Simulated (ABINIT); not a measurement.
# SnSeS (P3m1) in ABINIT: notebook, part 2 of 3

ABINIT 10.8.3 (patched build).

## (3) Single point, PBEsol (cell relaxed)

Input file run.abi:

```
pp_dirpath "./"
pseudos "Sn.upf, Se.upf, S.upf"

acell 7.068363892 7.0683638861 11.6408351174
rprim
     1.0000000000     0.0000000000     0.0000000000
    -0.4999999991     0.8660254043     0.0000000000
     0.0000000000     0.0000000000     1.0000000000
ntypat 3
znucl 50 34 16
natom 3
typat 1 2 3
xred
     0.3333333300     0.6666666700     0.0077609900
     0.0000000000     0.0000000000     0.7478385300
     0.6666666700     0.3333333300     0.2444014700
chkprim 0
chksymtnons 0
tolsym 1.0e-6

ecut 1170.089609 eV

kptopt 1
ngkpt 6 6 3
nshiftk 1
shiftk 0.0 0.0 0.0

ixc -116133

nband 22
occopt 3
tsmear 0.05 eV

nstep 100
tolvrs 1.0e-10

iomode 3
prtwf 0
prtden 0
prteig 0
prtebands 0
enunit 2
```

Potentials or basis: PseudoDojo NC SR PBEsol v0.4.1 standard.

Command:

```bash
$ mpirun --bind-to none -np 4 abinit run.abi > log 2>&1
```

run.abo:

```text
.Version 10.8.3 of ABINIT
 Symmetries : space group P3 m 1 (#156); Bravais hP (primitive hexag.)
================================================================================
 Values of the parameters that define the memory need of the present run
     intxc =       0    ionmov =       0      iscf =       7    lmnmax =       6
     lnmax =       6     mgfft =      72  mpssoang =       3    mqgrid =    3437
     natom =       3  nloc_mem =       1    nspden =       1   nspinor =       1
    nsppol =       1      nsym =       6    n1xccc =    2501    ntypat =       3
    occopt =       3   xclevel =       2
       mpw =        6826          nfft =      145800          nkpt =          17
================================================================================
================================================================================

--------------------------------------------------------------------------------
------------- Echo of variables that govern the present computation ------------
--------------------------------------------------------------------------------
 -outvars: echo values of preprocessed input variables --------
            acell      7.0683638920E+00  7.0683638861E+00  1.1640835117E+01 Bohr
              amu      1.18710000E+02  7.89600000E+01  3.20660000E+01
          chkprim           0
      chksymtnons           0
             ecut      4.30000000E+01 Hartree
           enunit           2
              ixc     -116133
         kptrlatt        6    0    0      0    6    0      0    0    3
          kptrlen      3.49225054E+01
            natom           3
            nband          22
            ngfft          45      45      72
             nkpt          17
            nstep         100
             nsym           6
           ntypat           3
           occopt           3
           prtden           0
        prtebands           0
           prteig           0
            prtwf           0
            rprim      1.0000000000E+00  0.0000000000E+00  0.0000000000E+00
                      -4.9999999910E-01  8.6602540430E-01  0.0000000000E+00
                       0.0000000000E+00  0.0000000000E+00  1.0000000000E+00
          spgroup         156
           tolsym      1.00000000E-06
           tolvrs      1.00000000E-10
           tsmear      1.83746611E-03 Hartree
            typat      1  2  3
           xangst      3.2849655349E-09  2.1595308161E+00  4.7808200193E-02
                       2.8341640537E-16  4.3190614535E-09  4.6067336969E+00
                       1.8702085454E+00  1.0797654102E+00  1.5055288572E+00
            xcart      6.2076851940E-09  4.0809218030E+00  9.0344404938E-02
                       5.3557938575E-16  8.1618432682E-09  8.7054650222E+00
                       3.5341819491E+00  2.0404609056E+00  2.8450372147E+00
             xred      3.3333333400E-01  6.6666666800E-01  7.7609900000E-03
                       6.6666671443E-10  1.3333332808E-09  7.4783853000E-01
                       6.6666666733E-01  3.3333333467E-01  2.4440147000E-01
            znucl       50.00000   34.00000   16.00000

================================================================================

 chkinp: Checking input parameters for consistency.

================================================================================
== DATASET  1 ==================================================================

--- !DatasetInfo
[... 86 lines left out ...]
cartesian_forces: # hartree/bohr
- [ -6.50143077E-27,   1.12608084E-26,   2.54830791E-06, ]
- [  1.30028615E-26,  -2.25216168E-26,  -1.10672053E-05, ]
- [ -6.50143077E-27,   1.12608084E-26,   8.51889744E-06, ]
force_length_stats: {min:   2.54830791E-06, max:   1.10672053E-05, mean:   7.37813690E-06, }
...

 Integrated electronic density in atomic spheres:
 ------------------------------------------------
 Atom  Sphere_radius  Integrated_density
    1        2.00000         10.48026857
    2        2.00000         13.23437335
    3        2.00000          3.84736913
================================================================================

 ----iterations are completed or convergence reached----

 Mean square residual over all n,k,spin=   39.146E-08; max=  67.347E-06
 reduced coordinates (array xred) for    3 atoms
       0.333333334000      0.666666668000      0.007760990000
       0.000000000667      0.000000001333      0.747838530000
       0.666666667333      0.333333334667      0.244401470000
 rms dE/dt=  5.5581E-05; max dE/dt=  1.4163E-04; dE/dt below (all hartree)
    1       0.000000000000      0.000000000000     -0.000016867368
    2      -0.000000000000      0.000000000000      0.000141628576
    3       0.000000000000      0.000000000000     -0.000086370017

 cartesian coordinates (angstrom) at end:
    1      0.00000000328497     2.15953081613928     0.04780820019324
    2      0.00000000000000     0.00000000431906     4.60673369691964
    3      1.87020854538173     1.07976541022917     1.50552885717950

 cartesian forces (hartree/bohr) at end:
    1     -0.00000000000000     0.00000000000000     0.00000254830791
    2      0.00000000000000    -0.00000000000000    -0.00001106720535
    3     -0.00000000000000     0.00000000000000     0.00000851889744
 frms,max,avg= 4.7322595E-06 1.1067205E-05   0.000E+00  0.000E+00 -1.099E-06 h/b

 cartesian forces (eV/Angstrom) at end:
    1     -0.00000000000000     0.00000000000000     0.00013103926123
    2      0.00000000000000    -0.00000000000000    -0.00056909858050
    3     -0.00000000000000     0.00000000000000     0.00043805931927
 frms,max,avg= 2.4334257E-04 5.6909858E-04   0.000E+00  0.000E+00 -5.653E-05 e/A
 length scales=  7.068363892000  7.068363886100 11.640835117400 bohr
              =  3.740417087478  3.740417084356  6.160064655828 angstroms
 Fermi (or HOMO) energy (hartree) =   0.14273   Average Vxc (hartree)=  -0.36567
 Eigenvalues (hartree) for nkpt=  17  k points:
 kpt#   1, nband= 22, wtk=  0.00926, kpt=  0.0000  0.0000  0.0000 (reduced coord)
  -1.58941   -1.58941   -1.58841   -1.58841   -1.58806   -0.64893   -0.64893   -0.64755
  -0.64684   -0.64684   -0.38114   -0.31519   -0.09195    0.09238    0.09238    0.11886
   0.12464    0.12464    0.17198    0.24538    0.30599    0.30599
      occupation numbers for kpt#   1
   2.00000    2.00000    2.00000    2.00000    2.00000    2.00000    2.00000    2.00000
   2.00000    2.00000    2.00000    2.00000    2.00000    2.00000    2.00000    2.00000
   1.99989    1.99989    0.00000    0.00000    0.00000    0.00000
 prteigrs : prtvol=0 or 1, do not print more k-points.

 Fermi (or HOMO) energy (eV) =   3.88377   Average Vxc (eV)=  -9.95029
 Eigenvalues (   eV  ) for nkpt=  17  k points:
 kpt#   1, nband= 22, wtk=  0.00926, kpt=  0.0000  0.0000  0.0000 (reduced coord)
 -43.24997  -43.24997  -43.22283  -43.22283  -43.21320  -17.65822  -17.65822  -17.62069
 -17.60146  -17.60146  -10.37147   -8.57675   -2.50203    2.51386    2.51386    3.23429
   3.39152    3.39152    4.67982    6.67721    8.32652    8.32652
 prteigrs : prtvol=0 or 1, do not print more k-points.

--- !EnergyTerms
iteration_state     : {dtset: 1, }
comment             : Components of total free energy in Hartree
kinetic             :  1.29394633241574E+02
hartree             :  6.81571679633934E+01
xc                  : -4.89634785626501E+01
Ewald energy        : -1.07894249075803E+02
psp_core            :  5.02770858311935E+00
local_psp           : -1.83125496494982E+02
non_local_psp       : -7.33919486304797E+01
internal            : -2.10795662975828E+02
'-kT*entropy'       : -1.06093231199582E-06
total_energy        : -2.10795664036760E+02
total_energy_eV     : -5.73604223308234E+03
band_energy         : -2.33379489766678E+01
...

 Cartesian components of stress tensor (hartree/bohr^3)
  sigma(1 1)=  1.09486763E-07  sigma(3 2)=  0.00000000E+00
  sigma(2 2)=  1.09491543E-07  sigma(3 1)=  0.00000000E+00
  sigma(3 3)=  9.12014991E-08  sigma(2 1)= -1.51842622E-11

-Cartesian components of stress tensor (GPa)         [Pressure= -3.0419E-03 GPa]
- sigma(1 1)=  3.22121179E-03  sigma(3 2)=  0.00000000E+00
- sigma(2 2)=  3.22135240E-03  sigma(3 1)=  0.00000000E+00
- sigma(3 3)=  2.68324074E-03  sigma(2 1)= -4.46736416E-07

== END DATASET(S) ==============================================================
================================================================================

 -outvars: echo values of variables after computation  --------
            acell      7.0683638920E+00  7.0683638861E+00  1.1640835117E+01 Bohr
           etotal     -2.1079566404E+02
            fcart     -6.5014307663E-27  1.1260808422E-26  2.5483079069E-06
                       1.3002861533E-26 -2.2521616844E-26 -1.1067205347E-05
                      -6.5014307663E-27  1.1260808422E-26  8.5188974397E-06
            rprim      1.0000000000E+00  0.0000000000E+00  0.0000000000E+00
                      -4.9999999910E-01  8.6602540430E-01  0.0000000000E+00
                       0.0000000000E+00  0.0000000000E+00  1.0000000000E+00
           strten      1.0948676342E-07  1.0949154257E-07  9.1201499134E-08
                       0.0000000000E+00  0.0000000000E+00 -1.5184262155E-11
           xangst      3.2849655349E-09  2.1595308161E+00  4.7808200193E-02
                       2.8341640537E-16  4.3190614535E-09  4.6067336969E+00
                       1.8702085454E+00  1.0797654102E+00  1.5055288572E+00
             xred      3.3333333400E-01  6.6666666800E-01  7.7609900000E-03
                       6.6666671443E-10  1.3333332808E-09  7.4783853000E-01
                       6.6666666733E-01  3.3333333467E-01  2.4440147000E-01
 Calculation completed.
```

Run time: 63 s. Hardware: 4 MPI ranks of AMD EPYC 7R43 (Zen 3), shared host; peak memory 0.44 GiB.

What came out:

```yaml
Free_energy: -5736.0422 eV
Pressure: 0.0 GPa
Band_gap_on_the_k_mesh: 0.85 eV, indirect (least direct gap 1.29 eV)
Valence_electrons_inside_the_program's_atomic_spheres: Sn 10.48; Se 13.23; S 3.85
```

Caveat: spin-orbit coupling is left out, which moves the levels of the heavy elements; an odd mesh through Γ misses points on the zone boundary, where band edges often lie; this functional lacks dispersion, which binds the layers, so the pressure and a relaxed spacing across them are unreliable.

## (4) Single point, LDA

Input file run.abi:

```
pp_dirpath "./"
pseudos "Sn.hgh, Se.hgh, S.hgh"

acell 3.76020271 3.76020271 6.36402501 Angstrom
rprim
     1.0000000000     0.0000000000     0.0000000000
    -0.5000000000     0.8660254038     0.0000000000
     0.0000000000     0.0000000000     1.0000000000
ntypat 3
znucl 50 34 16
natom 3
typat 1 2 3
xred
     0.3333333333     0.6666666667     0.0076460600
     0.0000000000     0.0000000000     0.7577104000
     0.6666666667     0.3333333333     0.2346445400

ecut 28.0

kptopt 1
ngkpt 6 6 3
nshiftk 1
shiftk 0.0 0.0 0.0

ixc 7

nband 12
occopt 3
tsmear 0.05 eV

nstep 100
tolvrs 1.0e-10

iomode 3
prtwf 0
prtden 0
prteig 0
prtebands 0
enunit 1
prtvol 2
```

Potentials or basis: HGH LDA.

Command:

```bash
$ abinit run.abi > log 2>&1
```

Wall time 14 s (1 thread of AMD EPYC 9R45 (Zen 5), shared host); peak memory 0.08 GiB.

It converged, with:

* Free energy: -635.2238 eV
* Pressure: -3.0 GPa
* Largest force: 0.204 eV/Å
* Band gap on the k mesh: 0.85 eV, indirect (least direct gap 1.20 eV)
* Valence electrons inside the program's atomic spheres: Sn 0.94; Se 3.25; S 3.84

Forces in eV/Å, atoms in the order of the input:
```
Sn   0.000  0.000 -0.071
Se   0.000  0.000  0.204
S    0.000  0.000 -0.133
```

Stress tensor (GPa, compression positive):
```
-3.24  0.00  0.00
 0.00 -3.24  0.00
 0.00  0.00 -2.65
```

Levels at points of the mesh, in eV from the valence-band top:
```
           k point  band 4  band 5  band 6  band 7  band 8  band 9  band 10  band 11  band 12
(0.00, 0.00, 0.00)   -0.89   -0.89   -0.24   -0.03   -0.03    1.16     3.22     4.81     4.81
(0.50, 0.00, 0.00)   -4.41   -2.61   -2.52   -0.98   -0.32    1.12     4.00     5.65     5.73
```

Caveat: spin-orbit coupling is left out, which moves the levels of the heavy elements; an odd mesh through Γ misses points on the zone boundary, where band edges often lie; HGH potentials are hard and often keep d shells in the core, so these values are rough.

(Part 2 of 3 ends here.)
